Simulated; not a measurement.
# Spin spirals in EuMg (Pm-3m)

```
Eu Mg
1.0
     4.04133    0.00000    0.00000
     0.00000    4.04133    0.00000
     0.00000    0.00000    4.04133
Eu Mg
1 1
Direct
  0.50000 0.50000 0.50000
  0.00000 0.00000 0.00000
```

The source of the geometry is a structure from the Materials Project; atoms and cell stay fixed.

Functional, mesh and filling: PBE, 8×8×8 k mesh, Fermi–Dirac smearing of 0.05 eV. PAW means the program on its default frozen-core files; LAPW is all-electron LAPW. Site moments are integrated in spheres about the atoms, whose radii differ between the methods. Start moments of the first PAW run (μB): Eu1 6.9.

Flat spirals without spin–orbit coupling: moments start in the xy plane and turn about z by q·R from cell to cell, and their directions inside a cell are free. q runs from Γ to M = (0.500, 0.500, 0.000) in reciprocal cell vectors. Energies count from each method's run at q = 0. Each q is a vector of the k mesh, and the mesh is shifted by q/2 where needed, so that both spin components are sampled on the same points as at q = 0. In the program a GGA is taken by the program's default for non-collinear spins.

```tsv
fraction of Γ–M	q (1/Å)	ΔF PAW (meV/cell)	ΔF LAPW (meV/cell)	largest moment, PAW (μB)
0.000	0.000	0.0	0.0	6.90
0.250	0.275	-1.7	-1.7	6.90
0.500	0.550	?	–	6.90
0.750	0.825	-15.3	–	?
1.000	1.099	-28.1	-27.7	6.94
```

**Question.** Give the missing entry: row "0.500", column "ΔF PAW (meV/cell)".

**Answer.** -5.0.

**Question.** What belongs in the row "0.750", column "largest moment, PAW (μB)"?

**Answer.** 6.92.

The lowest point lies at 1.000 of the way, 28.1 meV/cell under q = 0, so the antiferromagnetic state at the zone boundary wins along this line.

**Question.** A further pair of PAW runs: cone of 15 degrees at 0.25 of the way from Γ to M (directions held, energy taken at the target), against the same at q = 0. What is the energy difference?

**Answer.** -0.1 meV/cell, with a largest moment of 6.90 μB.

Without U a semilocal functional puts the f levels too near the Fermi level, which can change moments and the order of magnetic states; site and cell moments are spin moments. Spin–orbit coupling is left out although heavy atoms are present. In at least one run the program's final test of stability wasn't made or came to no verdict. With open f shells a run can end in a state that isn't the lowest. These are results for the start and cell typed. The real compound can order otherwise, in a larger cell, or not at all, since semilocal functionals without spin fluctuations often overstate magnetism; near a collapse of the moment, mesh and smearing move it by tens of per cent.

Run times: 10 timed runs behind this (inputs of 2 atoms) took 27 s to 4.8 min of wall time each (median 94 s), on 2 threads of Arm Neoverse V2. Launch command: `dft run input.yaml --threads 2 --pin off --max-ram 5120MiB --backend cpu --events-out ev --progress --plain --runs-dir out`. The hosts were shared, and the program was a development build.
